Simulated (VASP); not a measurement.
**ZnCdSe2 under changes of volume**

One of the cells (26.189 Å³/atom); the others are scaled copies at fixed shape and fractional positions:

```
Cd Se Zn
1.0
     4.17794    0.00000    0.00000
     0.00000    4.17794    0.00000
     0.00000    0.00000    6.00146
Cd Se Zn
1 2 1
Direct
  0.00000 0.00000 0.00000
  0.50000 0.00000 0.27392
  0.00000 0.50000 0.72608
  0.50000 0.50000 0.50000
```

The cell comes from a database or a generator and needn't be the stable form of this composition.

```yaml
Program: VASP 6.6.1
Functional: PBE
Potentials_or_basis: VASP PAW PBE potentials, release 64 (Cd, Se, Zn)
Cutoff: 520 eV
k_mesh: 7 × 7 × 5
Occupations: fermi-dirac, width 0.05 eV
Spin: no spin polarisation
```

```tsv
volume (Å³/atom)	energy over the lowest point (meV/atom)	pressure (GPa)	gap on the mesh (eV)	largest force (eV/Å)
24.135	43.51	6.2	0.97	0.024
24.649	26.30	4.6	0.90	0.009
25.162	?	?	?	?
26.189	1.07	0.8	0.73	0.029
26.703	0.00	-0.2	0.67	0.039
27.216	1.98	-1.1	0.62	0.048
```

Question: What does the run at 25.162 Å³/atom give?

Answer: Energy over the lowest point 13.80 meV/atom; pressure 3.2 GPa; gap on the mesh 0.84 eV; largest force 0.005 eV/Å.

Worked out: A Birch-Murnaghan fit of order 3 (a polynomial in V^(-2/3)) to the other rows has its minimum at 26.62 Å³/atom with B0 = V·E''(V) = 50 GPa and B' = 4.5 at fixed shape and positions, which overstates the stiffness. It gives 13.82 meV/atom at 25.162 Å³/atom, against the run's 13.80, and -dE/dV = 3.2 GPa, against 3.2. A straight line through the other rows of the gap, of slope -2.9 eV per unit of ln V (its deformation potential), gives 0.85 eV, against the run's 0.84.

Energies are extrapolated to zero smearing.

Spin-orbit coupling on Cd, Se is left out.

Timing: 6 timed runs behind this (PBE equation of state; inputs of 4 atoms) needed 36 to 51 s of wall time each (median 43 s), on one MPI rank of Intel Xeon 6975P-C (Granite Rapids). Launch command: `mpirun -np 1 vasp_std > vasp.out`. The hosts were shared with other jobs.
